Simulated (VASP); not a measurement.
## NaMgF3 under changes of volume

One of the cells (12.581 Å³/atom); the others are scaled copies at fixed shape and fractional positions:

```
Mg Na F
1.0
     3.97700    0.00000    0.00000
     0.00000    3.97700    0.00000
     0.00000    0.00000    3.97700
Mg Na F
1 1 3
Direct
  0.50000 0.50000 0.50000
  0.00000 0.00000 0.00000
  0.00000 0.50000 0.50000
  0.50000 0.00000 0.50000
  0.50000 0.50000 0.00000
```

The cell comes from a database or a generator and needn't be the stable form of this composition.

- Program: VASP 6.6.1
- Functional: PBE
- Potentials or basis: VASP PAW PBE potentials, release 64 (Mg, Na_pv, F)
- Cutoff: 520 eV
- k mesh: 7 × 7 × 7
- Occupations: fermi-dirac, width 0.05 eV
- Spin: no spin polarisation

```csv
volume (Å³/atom),energy over the lowest point (meV/atom),pressure (GPa),gap on the mesh (eV)
11.594,9.65,4.6,6.25
11.840,?,?,?
12.087,0.05,1.1,6.05
12.581,0.00,-1.7,5.86
12.827,2.99,-2.8,5.77
13.074,7.77,-3.9,5.68
```

Task: What does the run at 11.840 Å³/atom give?

Result: Energy over the lowest point 3.49 meV/atom; pressure 2.8 GPa; gap on the mesh 6.14 eV.

Worked out: A Birch-Murnaghan fit of order 3 (a polynomial in V^(-2/3)) to the other rows has its minimum at 12.33 Å³/atom with B0 = V·E''(V) = 70 GPa and B' = 4.0. It gives 3.55 meV/atom at 11.840 Å³/atom, against the run's 3.49, and -dE/dV = 3.1 GPa, against 2.8. A straight line through the other rows of the gap, of slope -4.74 eV per unit of ln V, gives 6.15 eV, against the run's 6.14.

Energies are extrapolated to zero smearing.

Caveats: an odd mesh through Γ misses points on the zone boundary, where band edges often lie.

Cost: 6 timed runs behind this (PBE equation of state; inputs of 5 atoms) took 23 to 34 s of wall time each (median 28 s), on one MPI rank of Intel Xeon Platinum 8488C (Sapphire Rapids). Launch command: `mpirun -np 1 vasp_std > vasp.out`. The hosts were shared with other jobs.
